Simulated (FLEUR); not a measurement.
# IrPt (R-3m) in FLEUR: single point with PBEsol

Aim: the single point of IrPt with PBEsol.

Everything below comes from runs of FLEUR MaX-R8.1 (later development tree). Logs are shortened: lines on timing, memory, paths and dates and some standing lists are left out, and cuts for length are marked.

### Step 1. Starting point

It takes space group R-3m (No. 166, trigonal). The conventional cell has a = 2.785 Å, b = 2.785 Å, c = 13.499 Å, α = 90.00°, β = 90.00°, γ = 120.00°. Pt (site symmetry -3m) is surrounded by 6 Ir at 2.77 Å and 6 Pt at 2.78 Å. Ir (site symmetry -3m) has 6 Pt at 2.77 Å and 6 Ir at 2.78 Å as nearest neighbours.

The cell comes from a database or a generator and needn't be the stable form of this composition.

### Step 2. Single point, PBEsol

File inp.xml:

```xml
<?xml version="1.0" encoding="UTF-8" standalone="no"?>
<fleurInput fleurInputVersion="0.39">
   <comment>
      IrPt                                                                                                
   </comment>
   <calculationSetup>
      <cutoffs Kmax="4.28" Gmax="13.3" GmaxXC="13.3" numbands="0"/>
      <scfLoop itmax="60" minDistance="0.00001" maxIterBroyd="15" imix="Anderson" alpha="0.05" precondParam="0.0" spinf="2.0" sdNocoIR="T"/>
      <coreElectrons ctail="T" frcor="F" kcrel="0" coretail_lmax="0"/>
      <xcFunctional name="PBEs" relativisticCorrections="F"/>
      <magnetism jspins="1"/>
      <soc l_soc="F" theta="0.0" phi="0.0" spav="F"/>
      <expertModes spex="0" secvar="F"/>
      <geometryOptimization l_f="T" forcealpha="1.0" forcemix="BFGS" epsdisp="0.0005" epsforce="0.0002"/>
      <ldaU l_linMix="F" mixParam="0.05" spinf="1.0"/>
   </calculationSetup>
   <cell>
      <bzIntegration valenceElectrons="49.0" mode="hist" fermiSmearingEnergy="0.00183747">
         <kPointListSelection listName="default-1"/>
         <!-- k-points included here -->
         <xi:include xmlns:xi="http://www.w3.org/2001/XInclude" href="kpts.xml"> </xi:include>
      </bzIntegration>
      <!-- symmetry operations included here -->
      <xi:include xmlns:xi="http://www.w3.org/2001/XInclude" href="sym.xml"> </xi:include>
      <bulkLattice scale="1.0">
         <bravaisMatrix>
            <row-1>    2.6313017132860770     1.5191827524416914     8.5031948276084162</row-1>
            <row-2>   -2.6313017132860770     1.5191827524416914     8.5031948276084162</row-2>
            <row-3>    0.0000000000000000    -3.0383655050723557     8.5031948276084162</row-3>
         </bravaisMatrix>
      </bulkLattice>
   </cell>
   <atomSpecies>
[... 19 lines left out ...]
         <atomicCutoffs lmax="9" lnonsphr="9"/>
         <electronConfig flipSpins="F">
            <coreConfig>(1s1/2) (2s1/2) (2p1/2) (2p3/2) (3s1/2) (3p1/2) (3p3/2) (4s1/2) (3d3/2) (3d5/2) (4p1/2) (4p3/2) (4d3/2) (4d5/2)</coreConfig>
            <valenceConfig>(4f5/2) (4f7/2) (5s1/2) (5p1/2) (5p3/2) (6s1/2) (5d3/2) (5d5/2)</valenceConfig>
            <stateOccupation state="(5d3/2)" spinUp="1.400000" spinDown="1.400000"/>
            <stateOccupation state="(5d5/2)" spinUp="2.100000" spinDown="2.100000"/>
         </electronConfig>
         <energyParameters s="6" p="6" d="5" f="5"/>
         <lo type="SCLO" l="0" n="5" eDeriv="0"/>
         <lo type="SCLO" l="0" n="5" eDeriv="1"/>
         <lo type="SCLO" l="1" n="5" eDeriv="0"/>
         <lo type="SCLO" l="1" n="5" eDeriv="1"/>
         <lo type="SCLO" l="3" n="4" eDeriv="0"/>
         <lo type="SCLO" l="3" n="4" eDeriv="1"/>
         <lo type="SCLO" l="2" n="5" eDeriv="2"/>
      </species>
   </atomSpecies>
   <atomGroups>
      <atomGroup species="Platinum (Pt)">
         <relPos label="                   1">1.000/2.000 1.000/2.000 1.000/2.000</relPos>
         <force calculate="T" relaxXYZ="TTT"/>
      </atomGroup>
      <atomGroup species="Iridium (Ir)">
         <relPos label="                   2">.0000000000 .0000000000 .0000000000</relPos>
         <force calculate="T" relaxXYZ="TTT"/>
      </atomGroup>
   </atomGroups>
   <output dos="F" band="F" slice="F">
      <checks vchk="F" cdinf="F"/>
      <bandDOS minEnergy="-.5*Htr" maxEnergy="0.5*Htr" sigma="0.015" storeEVData="T"/>
      <vacuumDOS vacdos="F" integ="F" star="F" nstars="0" locx1="0.0" locy1="0.0" locx2="0.0" locy2="0.0" nstm="0" tworkf="0.0"/>
      <unfoldingBand unfoldBand="F" supercellX="1" supercellY="1" supercellZ="1"/>
      <plotting iplot="0" polar="F">
         <plot TwoD="T" vec1="  1.0  0.0  0.0" vec2="  0.0  1.0  0.0" vec3="  0.0  0.0  1.0" zero="  0.0  0.0  0.0" file="plot"/>
      </plotting>
      <chargeDensitySlicing numkpt="0" minEigenval="0.0" maxEigenval="0.0" nnne="0" pallst="F"/>
      <specialOutput eonly="F"/>
      <moessbauerParams electricFieldGradient="T" isomerShift="T" coreHyperfine="T" valenceHyperfine="T"/>
      <magneticCircularDichroism mcd="F" energyLo="-10.0" energyUp="0.0"/>
   </output>
  <!-- We include the file relax.xml here to enable relaxations (see documentation) -->
  <xi:include xmlns:xi="http://www.w3.org/2001/XInclude" href="relax.xml"> <xi:fallback/> </xi:include>
</fleurInput>
```

File crystal.txt:

```
IrPt
&input cartesian=F /
1.3924249017  0.8039168918  4.4996969227
-1.3924249017  0.8039168918  4.4996969227
0.0000000000  -1.6078337837  4.4996969227
1.8897261246
1.0 1.0 1.0

2
78 0.5000000000  0.5000000000  0.5000000000
77 0.0000000000  0.0000000000  0.0000000000

&kpt div1=11 div2=11 div3=11 gamma=T /
```

Potentials or basis: all-electron, FLAPW.

Command:

```bash
$ inpgen -f crystal.txt -profile fastHighL
$ # inp.xml edited to the form shown
$ fleur_MPI
```

The log of the run:

```text
Welcome to FLEUR        (www.flapw.de)
      MaX-Release 8.1          (www.max-centre.eu)

 ========== k-point set info ==========
 Selected k-point list: default-1
 k-point list type: mesh
 11 x 11 x 11
 Number of k points: 146

 ------------Calculation Setup---------------------------
 Number of MPI-tasks      :            1
 Number of PE/node        :            1
 Number of OMP-threads    :            1
 Most efficient MPI parallelization for:
           1           2          73         146
 Additional eigenvalue parallelization possible
 Number of basis functions:          386
 Approximate size of matrices (H+S) per k-point:         0.002 GB
 --------------------------------------------------------
 Iteration:     1   Distance:      27.35088372 me/bohr^3
 Iteration:     2   Distance:      18.44056397 me/bohr^3
 Iteration:     3   Distance:      12.86744397 me/bohr^3
 Iteration:     4   Distance:       8.19254807 me/bohr^3
 Iteration:     5   Distance:       5.35427799 me/bohr^3
 Iteration:     6   Distance:       3.63962045 me/bohr^3
 Iteration:     7   Distance:       1.58713967 me/bohr^3
 Iteration:     8   Distance:       0.39709100 me/bohr^3
 Iteration:     9   Distance:       0.14153917 me/bohr^3
 Iteration:    10   Distance:       0.11597763 me/bohr^3
 Iteration:    11   Distance:       0.02183560 me/bohr^3
 Iteration:    12   Distance:       0.00822765 me/bohr^3
 Iteration:    13   Distance:       0.01283504 me/bohr^3
 Iteration:    14   Distance:       0.00240808 me/bohr^3
 Iteration:    15   Distance:       0.00171212 me/bohr^3
 Iteration:    16   Distance:       0.00073225 me/bohr^3
 Iteration:    17   Distance:       0.00027243 me/bohr^3
 Iteration:    18   Distance:       0.00011872 me/bohr^3
 Iteration:    19   Distance:       0.00002564 me/bohr^3
 Iteration:    20   Distance:       0.00002494 me/bohr^3
 Iteration:    21   Distance:       0.00001068 me/bohr^3
 Iteration:    22   Distance:       0.00000229 me/bohr^3

 ********************************************************************
 Run finished successfully
 Stop message:
   Structural relaxation: Done
 ********************************************************************
```

Run time: 8.8 min. Hardware: 1 thread of Arm Neoverse V1, shared host; peak memory 0.09 GiB.

Results:

```yaml
Free_energy: -987628.5619 eV
Band_gap_on_the_k_mesh: none (metal or under the smearing width)
Valence_electrons_inside_the_program's_atomic_spheres: Pt 16.15; Ir 28.55 (radii Pt 2.4, Ir 2.29 bohr)
```

Levels at points of the mesh, in eV from the Fermi level:
| k point | band 22 | band 23 | band 24 | band 25 | band 26 | band 27 | band 28 | band 29 |
| --- | --- | --- | --- | --- | --- | --- | --- | --- |
| (0.00, 0.00, 0.00) | -3.64 | -1.44 | -1.44 | -0.57 | 0.48 | 0.48 | 6.30 | 13.58 |

Core levels (eV from the Fermi level):
| atom | levels |
| --- | --- |
| 1 Pt | 1s1/2 -78285.0, 2s1/2 -13740.2, 2p1/2 -13168.5, 2p3/2 -11440.2, 3s1/2 -3225.0, 3p1/2 -2968.7, 3p3/2 -2588.8, 4s1/2 -690.7, 3d3/2 -2162.2, 3d5/2 -2080.3, 4p1/2 -582.0, 4p3/2 -491.4, 4d3/2 -313.5, 4d5/2 -296.7, 4f5/2 -69.3, 4f7/2 -65.9 |
| 2 Ir | 1s1/2 -75989.9, 2s1/2 -13279.6, 2p1/2 -12720.3, 2p3/2 -11093.4, 3s1/2 -3101.8, 3p1/2 -2851.4, 3p3/2 -2495.2, 4s1/2 -657.3, 3d3/2 -2077.4, 3d5/2 -2000.4, 4p1/2 -551.8, 4p3/2 -467.4, 4d3/2 -294.4, 4d5/2 -278.8 |
